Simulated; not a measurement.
# WSe2: short molecular dynamics of a 24-atom cell, part 2 of 2

How do the atoms of WSe2 (database structure) move when started on their sites? Runs: r2SCAN, 40 steps of 3 fs under a Nosé-Hoover thermostat at 2200 K; r2SCAN, 30 steps of 3 fs under a Langevin thermostat at 1300 K. The cell is a 2×2×1 supercell of the structure relaxed with r2SCAN+rVV10.

Plane waves.

**5. Run 2: r2SCAN**

input.yaml reads:

```yaml
crystal:
  lattice:
    - [6.5991847651, -1.0e-10, 0.0]
    - [-3.2995923825, 5.7150616509, 0.0]
    - [0.0, 0.0, 13.1505064054]
  atoms:
    - { symbol: W, position: [0.3333333333, 0.1666666667, 0.2497051232] }
    - { symbol: W, position: [0.1666666667, 0.3333333333, 0.7502948768] }
    - { symbol: Se, position: [0.1666666667, 0.3333333333, 0.3763490147] }
    - { symbol: Se, position: [0.3333333333, 0.1666666667, 0.8769395014] }
    - { symbol: Se, position: [0.1666666667, 0.3333333333, 0.1230604986] }
    - { symbol: Se, position: [0.3333333333, 0.1666666667, 0.6236509853] }
    - { symbol: W, position: [0.3333333333, 0.6666666667, 0.2497051232] }
    - { symbol: W, position: [0.1666666667, 0.8333333333, 0.7502948768] }
    - { symbol: Se, position: [0.1666666667, 0.8333333333, 0.3763490147] }
    - { symbol: Se, position: [0.3333333333, 0.6666666667, 0.8769395014] }
    - { symbol: Se, position: [0.1666666667, 0.8333333333, 0.1230604986] }
    - { symbol: Se, position: [0.3333333333, 0.6666666667, 0.6236509853] }
    - { symbol: W, position: [0.8333333333, 0.1666666667, 0.2497051232] }
    - { symbol: W, position: [0.6666666667, 0.3333333333, 0.7502948768] }
    - { symbol: Se, position: [0.6666666667, 0.3333333333, 0.3763490147] }
    - { symbol: Se, position: [0.8333333333, 0.1666666667, 0.8769395014] }
    - { symbol: Se, position: [0.6666666667, 0.3333333333, 0.1230604986] }
    - { symbol: Se, position: [0.8333333333, 0.1666666667, 0.6236509853] }
    - { symbol: W, position: [0.8333333333, 0.6666666667, 0.2497051232] }
    - { symbol: W, position: [0.6666666667, 0.8333333333, 0.7502948768] }
    - { symbol: Se, position: [0.6666666667, 0.8333333333, 0.3763490147] }
    - { symbol: Se, position: [0.8333333333, 0.6666666667, 0.8769395014] }
    - { symbol: Se, position: [0.6666666667, 0.8333333333, 0.1230604986] }
    - { symbol: Se, position: [0.8333333333, 0.6666666667, 0.6236509853] }
kpoints:
  mp_grid: { grid: [3, 3, 2] }
hamiltonian:
  xc: r2scan
scf:
  occupations: { method: fermi_dirac, width: 0.112 }
md:
  ensemble: nvt_langevin
  temperature: 1300
  timestep: 3.0
  n_steps: 30
  initial_velocities: maxwell_boltzmann
  seed: 7524
```

The run is started by

```bash
$ dft run input.yaml --threads 4 --pin off --max-ram 5529MiB --backend cpu --events-out ev --progress --plain --runs-dir out
```

The log of the run:

```text
Warning: md: disabling space-group detection — thermal motion breaks the input geometry's symmetry, so no spatial operation reduces the k-mesh or symmetrises the density; time reversal is kept, so that k and −k are solved as one point where they differ and the mesh holds both, and exact exchange and, on two spinor components, a DFT+U term hold to it where the run has them: on two components no moment then forms, and a state that bears one, which a typed moment (crystal.atoms[].spin; refused beside efield: under a hybrid functional) reaches, can lie lower, under hf by electronvolts; crystal.symmetry.detect: false (a key that needs symmetry detection or time reversal refuses this as the deck is read) with time_reversal: false beside it drops time reversal too
Warning: RAYON_NUM_THREADS=4 ignored (pool sized by the plan → 4); use --threads N
band count auto-derived: 222 (N_el = 368.0; filled up to band 184; 221 by the electrons, moments and atoms)
Engine: dft, x86_64-unknown-linux-gnu
Pseudopotentials: kind: paw
Pseudopotential: W, paw, valence charge 14, recommended cutoff 500 eV (meta_gga), W.paw
Pseudopotential: Se, paw, valence charge 16, recommended cutoff 500 eV (meta_gga), Se.paw
Functional definition: r2SCAN
  parameter k0 = 0.174
  parameter k1 = 0.065
  parameter a1 = 4.9479
  exchange = r2scan_x(k0 = k0, k1 = k1, a1 = a1)
  correlation = r2scan_c
Crystal: 24 atoms, lattice volume = 495.968 Å³
Basis set: ecut = 500 eV, 12503 PW (Γ), exchange–correlation on 200×200×384 points (64 copies of the dense FFT grid, shifted against one another)
Bands: 222, of which v1, the nominal top of the filled ones, is band 184 counted from 1 (183 counted from 0)
Symmetry: 1 space group operations
k-points: 10 of 18 (time reversal used)
Non-local potential: W, projectors of the file, l = 0: 3, l = 1: 2, l = 2: 2, l = 3: 1
Non-local potential: Se, projectors of the file, l = 0: 2, l = 1: 2, l = 2: 3, l = 3: 1
PAW form: soft (Blöchl's): semilocal exchange-correlation on the pseudo side does not see the compensation charge
PAW frozen core: W, regenerated for the run's functional (the file was generated under x = pbe(κ = 0.804, μ = 0.2195149727645171), c = pbe(β = 0.06672455060314922))
PAW frozen core: Se, regenerated for the run's functional (the file was generated under x = pbe(κ = 0.804, μ = 0.2195149727645171), c = pbe(β = 0.06672455060314922))
PAW one-centre angular grid: W, 590 points (default); XC on 160 Gauss nodes
PAW one-centre angular grid: Se, 590 points (default); XC on 160 Gauss nodes
Initial density: superposition of atomic densities (neutral atoms: chi_scale 0, normalization atom), corrected by the library's trained network
Initial wavefunctions: pseudopotential atomic-orbital guess
Functional: x = r2scan, c = r2scan; τ floored in thin density (d = 2e-4 eV/Å³)
SCF iter   1: F=—  HF=-170842.478247 eV  |F-HF|=—  |Δ(HF+E_count)|=         —  Δρ=5.78e-3  dr2=1.42e-1  dr2_τ=3.50e-1  ethr=1.77e-3  ⟨swp⟩=5.4  Hψ=7596  notcnv=0  defer=4
preconditioner: auto → Resta (q_TF=auto, 2.596 Å⁻¹)  ε∞=5.6  [insulator: Δε(μ)=1.161 eV  Ē_g=9.292 eV  σ=0.112 eV  W_gap=0.99  n_scr=136 (ndim 8)  ℏωp=20.0 eV  f_vac=0.061  D(μ)=0.04/eV (n_scr^D=0)  ε∞_Penn≈5.6]
SCF iter   2: F=—  HF=-170842.969372 eV  |F-HF|=—  |Δ(HF+E_count)|=   4.91e-1  Δρ=3.78e-3  dr2=3.27e-2  dr2_τ=5.11e-3  ethr=3.87e-5  ⟨swp⟩=2.0  Hψ=4637  notcnv=0  defer=63
SCF iter   3: F=—  HF=-170843.001924 eV  |F-HF|=—  |Δ(HF+E_count)|=   3.26e-2  Δρ=1.55e-3  dr2=6.85e-3  dr2_τ=5.13e-4  ethr=8.90e-6  ⟨swp⟩=2.0  Hψ=2717  notcnv=0  defer=63
SCF iter   4: F=—  HF=-170843.008169 eV  |F-HF|=—  |Δ(HF+E_count)|=   6.24e-3  Δρ=2.13e-4  dr2=3.54e-4  dr2_τ=2.02e-5  ethr=1.86e-6  ⟨swp⟩=2.0  Hψ=3117  notcnv=0  defer=63
SCF iter   5: F=—  HF=-170843.008179 eV  |F-HF|=—  |Δ(HF+E_count)|=   1.04e-5  Δρ=8.40e-5  dr2=6.02e-5  dr2_τ=5.81e-6  ethr=9.63e-8  ⟨swp⟩=2.0  Hψ=2713  notcnv=0  defer=63
SCF iter   6: F=—  HF=-170843.008170 eV  |F-HF|=—  |Δ(HF+E_count)|=   9.22e-6  Δρ=3.70e-5  dr2=1.24e-5  dr2_τ=4.39e-7  ethr=1.64e-8  ⟨swp⟩=2.0  Hψ=2711  notcnv=0  defer=63
SCF iter   7: F=—  HF=-170843.008248 eV  |F-HF|=—  |Δ(HF+E_count)|=   7.80e-5  Δρ=2.13e-5  dr2=5.84e-6  dr2_τ=5.31e-7  ethr=3.38e-9  ⟨swp⟩=2.0  Hψ=2830  notcnv=0  defer=63
SCF iter   8: F=—  HF=-170843.008248 eV  |F-HF|=—  |Δ(HF+E_count)|=   2.98e-7  Δρ=7.04e-6  dr2=2.23e-7  dr2_τ=2.90e-8  ethr=1.59e-9  ⟨swp⟩=2.0  Hψ=2766  notcnv=0  defer=63
SCF iter   9: F=-170843.008248 eV  HF=-170843.008248 eV  |F-HF|=1.16e-9  |Δ(HF+E_count)|=   1.71e-7  Δρ=1.34e-6  dr2=1.31e-8  dr2_τ=5.38e-10  ethr=6.52e-12  ⟨swp⟩=3.0  Hψ=7953  notcnv=0
SCF 1 converged in 9 iterations: F = -170843.008248 eV  dr2 = 1.31e-8
md step     0: t =     0.00 fs  T =  1245.8 K  F+E_penalty+E_count = -170843.00824814 eV  E_kin = 3.864874 eV  (9 SCF iters)
[... 14 lines left out ...]
md step     1: t =     3.00 fs  T =  1154.9 K  F+E_penalty+E_count = -170842.95677389 eV  E_kin = 3.582834 eV  (9 SCF iters)
[... 25 lines left out ...]
md step     3: t =     9.00 fs  T =   918.5 K  F+E_penalty+E_count = -170842.62261510 eV  E_kin = 2.849509 eV  (9 SCF iters)
[... 1 line left out ...]
md step     5: t =    15.00 fs  T =   878.2 K  F+E_penalty+E_count = -170842.07754161 eV  E_kin = 2.724355 eV  (7 SCF iters)
[... 10 lines left out ...]
md step     6: t =    18.00 fs  T =   860.9 K  F+E_penalty+E_count = -170841.76402093 eV  E_kin = 2.670606 eV  (8 SCF iters)
[... 2 lines left out ...]
Step cancelled. What follows is not a result of the run: it is the report of the last solve that finished, which converged after 8 SCF iterations.
Free energy (F): -170841.764021 eV
Harris-Foulkes:  -170841.764021 eV  (|F-HF|=8.73e-11)
Internal energy: -170841.758889 eV  (E = F + TS)
E sigma→0 (E₀):  -170841.761455 eV
Entropy (-TS):   -0.005132 eV (-0.214 meV/atom)
Fermi energy:    12.883812 eV
--- Per-component energies (eV) ---
  E_band       = -7193.485022
  E_kinetic    = 5522.467823
  E_local      = -46774.287429  (includes V_loc(G=0)·N_el)
  E_nonlocal   = -9505.449246
  E_hartree    = 22458.756641
  E_xc         = -3571.908140
  E_vxc        = -3780.086206  (∫ρ·V_xc dr)
  E_paw        = -99550.067688  (= ΣΔE_a)
  E_vpaw       = 2236.375914  (= ΣTr[D̂ρ^β])
  E_aug_tail   = -0.003753  (compensation charges beyond the density's cutoff)
  E_vtau       = 189.985345  (kinetic-family band-sum trace: ∫τ·v_τ [+ j·A + Jᵃ·Aᵃ] dr)
  E_ewald      = -39388.327182
  E_core_change = -32.939914  (= ΣΔE_core)
  E_smearing   = -0.005132  (= −TS)
  E_closure    = 0.000000  (closes the sum)
  Σ components = -170841.764021   (vs F -170841.764021, Δ=0.00e0)
--- Forces (eV/Å), atoms counted from 1 ---
  atom   1  W      0.58525508    -0.00963230    -0.08719760
  atom   2  W     -1.20934980    -0.34428898     2.26507445
  atom   3  Se    -1.01288799     0.07404537     0.50427897
  atom   4  Se     0.23834995    -0.45102199    -0.42987461
  atom   5  Se    -0.37382772    -0.28887549    -0.22880982
  atom   6  Se     1.17848666    -0.30126582    -0.29359221
  atom   7  W     -0.24098189     0.64183254     0.94305192
  atom   8  W     -0.09889292     0.22783056     0.12330752
  atom   9  Se    -0.39977586    -0.46541209    -0.28865676
  atom  10  Se     0.77996830    -0.09506682    -0.92588491
  atom  11  Se     0.68574844     0.23043454     0.35979422
  atom  12  Se    -1.94092393     0.13725876    -1.65942931
  atom  13  W      0.64038251     0.09945385     2.77488266
  atom  14  W     -0.75005248    -0.17397278     0.24644507
  atom  15  Se    -0.33654958    -0.80107151    -1.68753878
  atom  16  Se    -0.18303559     1.14207324    -1.01882188
  atom  17  Se    -0.04047663     1.07066259    -0.09303518
  atom  18  Se     0.08838896    -0.07926741    -0.51617109
  atom  19  W      0.79936761    -0.94252392     0.70730083
  atom  20  W      1.11060989    -0.13319975     2.37349672
  atom  21  Se     0.19003267     1.05492178    -1.00746194
  atom  22  Se     0.20164102     0.43371356    -0.72590457
  atom  23  Se    -0.54025799    -0.67844654    -1.87205030
  atom  24  Se     0.62879206    -0.34817131     0.53681837
  max |Σ_I F_I| component: 2.18e-5 eV/Å
End of that report.
Error: SIGTERM received: cancelled by the caller after 1 completed SCF iterations
```

Wall time 7.7 min (4 threads of Intel Xeon Platinum 8259CL at 2.50GHz (Skylake/Cascade Lake), shared host).

**6. Frames and traces**

The run was stopped at its time limit after 6 steps, short of the number asked for. What follows covers the steps that were done.

Every step; energies are changes from step 0; msd is the mean square displacement from the start, the centre of mass held:

```csv
time (fs),T (K),potential energy change (meV/atom),msd Se (Å²),msd W (Å²)
0.0,1246,0.0,0.000,0.000
3.0,1155,2.1,0.000,0.000
6.0,980,7.8,0.002,0.000
9.0,919,16.1,0.003,0.001
12.0,914,26.6,0.005,0.001
15.0,878,38.8,0.008,0.002
18.0,861,51.8,0.010,0.003
```

time (fs), T (K) and a bar:
```
      0.0       1246 ##############################
      3.0       1155 #######################
      6.0        980 #########
      9.0        919 ####
     12.0        914 ####
     15.0        878 #
     18.0        861
```

**7. Positions and forces**

Positions (Å) and forces (eV/Å):

```xyz
24
Lattice="6.599 0.000 0.000 -3.300 5.715 0.000 0.000 0.000 13.151" Properties=species:S:1:pos:R:3:forces:R:3 pbc="T T T" time_fs=6.0 T=980 dE=0.1879
W     1.658    0.962    3.291    0.432   -0.259   -0.191
W     0.016    1.912    9.854   -0.604   -0.135    0.704
Se    0.036    1.900    4.913   -0.501    0.050    0.357
Se    1.642    0.961   11.525    0.118   -0.074   -0.017
Se    0.027    1.911    1.602   -0.206   -0.119    0.059
Se    1.629    0.950    8.202    0.383   -0.040   -0.033
W     0.004    3.803    3.267   -0.199    0.226    0.206
W    -1.661    4.759    9.874   -0.109    0.018   -0.129
Se   -1.632    4.776    4.947   -0.055   -0.118   -0.101
Se   -0.046    3.817   11.554    0.411   -0.105   -0.352
Se   -1.681    4.745    1.605    0.342    0.245    0.203
Se    0.035    3.814    8.226   -0.663   -0.008   -0.528
W     4.944    0.959    3.265    0.211    0.178    0.937
W     3.306    1.911    9.868   -0.162   -0.269   -0.027
Se    3.322    1.934    5.013   -0.069   -0.237   -0.896
Se    4.959    0.906   11.550   -0.028    0.485   -0.447
Se    3.296    1.883    1.617    0.008    0.375    0.059
Se    4.945    0.959    8.206    0.092    0.064   -0.094
W     3.300    3.821    3.291    0.131   -0.536    0.398
W     1.635    4.761    9.848    0.310   -0.057    0.865
Se    1.633    4.742    4.961    0.116    0.368   -0.266
Se    3.275    3.786   11.534    0.069    0.245   -0.145
Se    1.671    4.777    1.663   -0.224   -0.177   -0.740
Se    3.284    3.820    8.185    0.199   -0.118    0.177
24
Lattice="6.599 0.000 0.000 -3.300 5.715 0.000 0.000 0.000 13.151" Properties=species:S:1:pos:R:3:forces:R:3 pbc="T T T" time_fs=9.0 T=919 dE=0.3856
W     1.667    0.964    3.293    0.518   -0.297   -0.202
W     0.022    1.915    9.847   -0.831   -0.173    1.091
Se    0.051    1.896    4.902   -0.674    0.098    0.441
Se    1.638    0.969   11.526    0.173   -0.162   -0.080
Se    0.038    1.913    1.597   -0.264   -0.162    0.049
Se    1.618    0.950    8.204    0.579   -0.087   -0.095
W     0.007    3.800    3.259   -0.284    0.306    0.385
W    -1.668    4.757    9.876   -0.116    0.046   -0.119
Se   -1.621    4.780    4.948   -0.099   -0.165   -0.170
Se   -0.066    3.819   11.566    0.547   -0.138   -0.509
Se   -1.693    4.743    1.600    0.473    0.262    0.249
Se    0.051    3.814    8.237   -1.023    0.005   -0.818
W     4.942    0.965    3.256    0.331    0.225    1.410
W     3.311    1.912    9.870   -0.265   -0.340   -0.002
Se    3.334    1.954    5.037   -0.112   -0.393   -1.175
Se    4.967    0.886   11.561   -0.081    0.688   -0.630
Se    3.298    1.873    1.616   -0.012    0.570    0.027
Se    4.943    0.966    8.210    0.118    0.042   -0.172
W     3.298    3.826    3.295    0.282   -0.692    0.546
W     1.626    4.761    9.841    0.547   -0.051    1.266
Se    1.627    4.734    4.970    0.130    0.530   -0.408
Se    3.266    3.777   11.538    0.088    0.343   -0.233
Se    1.679    4.787    1.683   -0.311   -0.289   -1.128
Se    3.276    3.824    8.177    0.287   -0.164    0.277
24
Lattice="6.599 0.000 0.000 -3.300 5.715 0.000 0.000 0.000 13.151" Properties=species:S:1:pos:R:3:forces:R:3 pbc="T T T" time_fs=12.0 T=914 dE=0.6382
W     1.677    0.962    3.293    0.579   -0.266   -0.180
W     0.026    1.916    9.841   -1.004   -0.196    1.503
Se    0.065    1.892    4.892   -0.803    0.125    0.503
Se    1.636    0.977   11.529    0.212   -0.257   -0.175
Se    0.050    1.914    1.596   -0.307   -0.191   -0.034
Se    1.607    0.950    8.208    0.786   -0.153   -0.194
W     0.008    3.797    3.251   -0.317    0.418    0.573
W    -1.674    4.754    9.878   -0.110    0.071   -0.051
Se   -1.607    4.787    4.950   -0.182   -0.239   -0.238
Se   -0.082    3.817   11.577    0.636   -0.131   -0.662
Se   -1.703    4.742    1.595    0.559    0.249    0.304
Se    0.067    3.812    8.247   -1.373    0.024   -1.124
W     4.940    0.975    3.244    0.447    0.178    1.910
W     3.316    1.912    9.871   -0.383   -0.363    0.071
Se    3.348    1.973    5.056   -0.184   -0.537   -1.394
Se    4.975    0.867   11.572   -0.145    0.853   -0.798
Se    3.300    1.864    1.612   -0.048    0.773   -0.008
Se    4.942    0.972    8.213    0.122    0.005   -0.272
W     3.293    3.833    3.300    0.487   -0.826    0.651
W     1.618    4.762    9.834    0.784   -0.046    1.674
Se    1.620    4.724    4.982    0.151    0.704   -0.589
Se    3.255    3.770   11.544    0.127    0.411   -0.354
Se    1.686    4.796    1.701   -0.411   -0.399   -1.473
Se    3.267    3.828    8.170    0.377   -0.206    0.357
24
Lattice="6.599 0.000 0.000 -3.300 5.715 0.000 0.000 0.000 13.151" Properties=species:S:1:pos:R:3:forces:R:3 pbc="T T T" time_fs=18.0 T=861 dE=1.2442
W     1.699    0.949    3.291    0.585   -0.010   -0.087
W     0.033    1.922    9.830   -1.209   -0.344    2.265
Se    0.093    1.890    4.877   -1.013    0.074    0.504
Se    1.637    0.991   11.536    0.238   -0.451   -0.430
Se    0.073    1.918    1.598   -0.374   -0.289   -0.229
Se    1.587    0.951    8.212    1.178   -0.301   -0.294
W     0.010    3.792    3.235   -0.241    0.642    0.943
W    -1.688    4.743    9.878   -0.099    0.228    0.123
Se   -1.575    4.803    4.953   -0.400   -0.465   -0.289
Se   -0.110    3.815   11.596    0.780   -0.095   -0.926
Se   -1.722    4.734    1.588    0.686    0.230    0.360
Se    0.091    3.807    8.265   -1.941    0.137   -1.659
W     4.940    0.992    3.224    0.640    0.099    2.775
W     3.332    1.906    9.873   -0.750   -0.174    0.246
Se    3.384    2.005    5.085   -0.337   -0.801   -1.688
Se    4.985    0.837   11.592   -0.183    1.142   -1.019
Se    3.298    1.851    1.608   -0.040    1.071   -0.093
Se    4.949    0.988    8.220    0.088   -0.079   -0.516
W     3.286    3.842    3.317    0.799   -0.943    0.707
W     1.609    4.770    9.823    1.111   -0.133    2.373
Se    1.608    4.695    5.015    0.190    1.055   -1.007
Se    3.236    3.761   11.562    0.202    0.434   -0.726
Se    1.698    4.817    1.723   -0.540   -0.678   -1.872
Se    3.241    3.837    8.153    0.629   -0.348    0.537
```

**8. Results**

The summary covers parts 1 to 2.

```
                                     quantity                                    value
                                run 1: length               7 steps of 3 fs, cut short
      run 1: temperature, first and last step                          2200 and 1188 K
              run 1: temperature, second half         mean 1496 K, from 1188 to 1798 K
         run 1: potential energy, second half  +88 meV/atom from this run's first step
run 1: largest change of the conserved energy                            0.54 meV/atom
 run 1: mean square displacement, second half                     Se 0.019, W 0.005 Å²
                                run 2: length               6 steps of 3 fs, cut short
      run 2: temperature, first and last step                           1246 and 861 K
              run 2: temperature, second half            mean 893 K, from 861 to 919 K
         run 2: potential energy, second half  +33 meV/atom from this run's first step
 run 2: mean square displacement, second half                     Se 0.007, W 0.002 Å²
```

**Reading.** Run 1: Against a set 2200 K the second half averages 1496 K, going from 1798 to 1188 K over that half; 88 meV/atom has gone into potential energy, and a thermostat that acts over some 100 fs has not made it up in 21 fs. The conserved energy strays from its start by at most 0.54 meV/atom, 0.2 % of the mean kinetic energy, which is good for a step of 3 fs. No atom gets farther than 0.28 Å from its start, with the drift of the whole removed, against a typical distance of 2.5 Å between sites at the start. Run 2: Against a set 1300 K the second half averages 893 K with a spread of 24 K (in equilibrium 24 atoms would scatter by about 217 K, over a far longer run); 33 meV/atom has gone into potential energy, and a thermostat that acts over some 100 fs has not made it up in 18 fs. The farthest move is 0.18 Å, against a mean nearest distance of 2.5 Å at the start: no atom has changed site so far. The run was cut short, and these figures cover the steps done. A run of 21 fs with 24 atoms shows the motion but fixes no equilibrium value.
